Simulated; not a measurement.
Theory: DFT PBE, scalar-relativistic, plane waves, PAW. Settings: cutoff 420 eV, Γ-centred meshes spaced at most about 0.3 Å⁻¹, and about 0.25 Å⁻¹ or finer for metals (2π included), Gaussian smearing. No spin polarisation.

Temperature and zero-point effects are left out.

**Question.** Order these relaxed structures of AlNi by energy, lowest first, with the energy over the lowest of them.
A.

```xyz
2
Lattice="2.7587 0.0000 0.0000 -1.3794 2.3891 0.0000 0.0000 0.0000 3.8182" Properties=species:S:1:pos:R:3 pbc="T T T"
Al    0.0000    0.0000    1.9091
Ni    0.0000    1.5927    0.0000
```

B.

```xyz
6
Lattice="5.1710 0.0000 0.0000 -2.5855 4.4782 0.0000 0.0000 0.0000 3.9044" Properties=species:S:1:pos:R:3 pbc="T T T"
Al    2.5855    0.0000    0.0000
Al    1.2927    2.2391    0.0000
Al   -1.2927    2.2391    0.0000
Ni    0.0000    0.0000    0.0000
Ni    0.0000    2.9855    1.9522
Ni    2.5855    1.4927    1.9522
```

C.

```xyz
4
Lattice="2.7357 0.0000 0.0000 -1.3678 2.3691 0.0000 0.0000 0.0000 7.7658" Properties=species:S:1:pos:R:3 pbc="T T T"
Al    0.0000    0.0000    0.0000
Al    0.0000    0.0000    3.8829
Ni    0.0000    1.5794    1.9414
Ni    1.3678    0.7897    5.8243
```

D.

```xyz
2
Lattice="1.3653 0.7883 3.9038 -1.3653 0.7883 3.9038 0.0000 -1.5765 3.9038" Properties=species:S:1:pos:R:3 pbc="T T T"
Al    0.0000    0.0000    0.0000
Ni    0.0000    0.0000    5.8557
```

**Answer.** A (0 meV/atom), C (41 meV/atom), D (54 meV/atom), B (481 meV/atom). Forms: A P-6m2; C P6_3/mmc; D CuPt (L1_1) type, R-3m; B CoSn type, P6/mmm. Counting all near atoms (those within 1.25 times the shortest distance at each site; a plus sign parts nearer from farther groups; a slash parts the counts of unlike sites): A has Al 6+6, Ni 6+6; C has Al 12, Ni 12; D has Al 12, Ni 12; B has Al 10, Ni 6/6+3. Origin: A, B and C, invented; D, reached from a Materials Project cell (its symmetry changed), among other starts. The lowest form computed isn't among them: it has the caesium chloride type, space group Pm-3m (No. 221), 12.1 Å³/atom, is reached from a cell as deposited in COD and lies 187 meV/atom below the best shown.

For metals, differences of a few meV/atom aren't resolved. A magnetic state wasn't ruled out in cells without spin, among them P6_3/mmc, R-3m, P6/mmm. Cells relaxed within their symmetry can be saddle points. Some candidate types were left out of the draw beforehand, so a known form may be missing.
